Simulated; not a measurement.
# InSb across functionals

```
In Sb
1.0
     0.00000    3.23910    3.23910
     3.23910    0.00000    3.23910
     3.23910    3.23910    0.00000
In Sb
1 1
Direct
  0.00000 0.00000 0.00000
  0.75000 0.75000 0.75000
```

Atom numbers follow the list: In1, Sb2.

The cell is COD entry 9008853, as deposited and not checked against the literature; nothing was relaxed.

Spin–orbit coupling is left out, though it moves levels of the heavy atoms by tenths of an eV or more.

One fixed cell is solved with several functionals by LAPW (all electrons), scalar-relativistically. A positive pressure means that the functional wants a larger cell.

The runs use a Γ-centred 9×9×9 k mesh, Fermi–Dirac smearing of 0.05 eV, basis error target 0.25 meV/atom, no spin polarisation.

Gaps under 0.4 eV may close at points that the mesh misses.

```tsv
setting	P (GPa)	gap over the k mesh and a high-symmetry path (eV)	lowest level at Γ above −25 eV, from the valence-band top or, without a gap, the Fermi level (eV)
PBE	3.16	none	-14.65
LDA	-0.58	none	-14.58
PBEsol	0.86	none	-14.60
r²SCAN	1.69	?	?
```

Q: Fill in "gap over the k mesh and a high-symmetry path (eV)" for the row "r²SCAN".

A: 0.25.

Q: What belongs in the row "r²SCAN", column "lowest level at Γ above −25 eV, from the valence-band top or, without a gap, the Fermi level (eV)"?

A: -15.14.

Time and hardware: 4 timed runs behind this (inputs of 2 atoms) took 16 to 35 s of wall time each, on one thread (processor not recorded). The program was a development build.
